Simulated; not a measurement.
Runs of the program on CrAgS2. The structure is trigonal, space group R3m (No. 160). The conventional cell has a = 3.497 Å, b = 3.497 Å, c = 20.481 Å, α = 90.00°, β = 90.00°, γ = 120.00°. Ag (site symmetry 3m) has 4 S at 2.36 to 2.71 Å as nearest neighbours. Around Cr (site symmetry 3m) lie 6 S at 2.39 to 2.45 Å. Around S (site symmetry 3m) lie 3 Cr at 2.45 Å and 3 Ag at 2.71 Å. Around S (site symmetry 3m) lie 1 Ag at 2.36 Å and 3 Cr at 2.39 Å.

```tsv
task	level	spin	cell	k mesh	cutoff (eV)	smearing	points for each segment of the path	atoms under strain	gap on the mesh (eV)	pressure (GPa)	moment (μB)	largest force (eV/Å)
band structure	r2SCAN	collinear, ferromagnetic start	as given	9 × 9 × 9	500	fermi-dirac 0.05 eV	14	-	1.21	0.8	3.00	0.41
band structure	PBE	non-collinear, ferromagnetic start, SOC	as given	9 × 9 × 9	420	fermi-dirac 0.05 eV	14	-	0.73	1.1	3.00	(a)
relaxation of cell and atoms	PBEsol	collinear, ferromagnetic start	relaxed	9 × 9 × 9	420	fermi-dirac 0.05 eV	-	-	-	0.0	3.00	-
single point	PBE	collinear, ferromagnetic start	as given	9 × 9 × 9	250	fermi-dirac 0.05 eV	-	-	0.72	1.7	3.00	(c)
elastic constants	LDA	collinear, ferromagnetic start	as given	7 × 7 × 7	420	gaussian 0.01 eV	-	relaxed	0.42	(b)	3.00	-
```

Alike in all rows: potentials or basis built-in PAW.

Task: Fill in the values left out.

Result: (a) 0.54; (b) -6.6; (c) 0.57.

Caveats: a cell with one magnetic atom can't hold antiferromagnetic order, which such compounds often take; the PAW data sets come from PBE, with cores solved anew for the run's functional, which leaves a small shift of forces and pressure (some runs); odd divisions of the mesh miss points on the zone boundary, where band edges often lie, so the gap on the mesh can be too wide (some runs); the magnetic or orbital state may not be the lowest (some runs); the thresholds are loose for stress (some runs); the plane-wave basis is chosen anew once the cell has moved, so the energies of steps on either side of that aren't comparable (some runs); the pressure holds a Pulay correction of +45.4 GPa for the finite cutoff (some runs).

A k mesh can miss the band edges, and rows without SOC leave out spin-orbit coupling on Ag.

Wall-clock times with 4 atoms in the input: PBE single point, 11 s; PBEsol cell relaxation, 69 s; r2SCAN band structure, 1.7 min; PBE band structure with spin-orbit coupling, 2.5 min; LDA elastic-constant run, 8.3 min. They ran on 2 threads of Arm Neoverse V2. Launch command: `dft run input.yaml --threads 2 --pin off --max-ram 5120MiB --backend cpu --events-out ev --progress --plain --runs-dir out`. Each time covers all that its run computed. The hosts were shared, so the times are rough. The program was a development build.
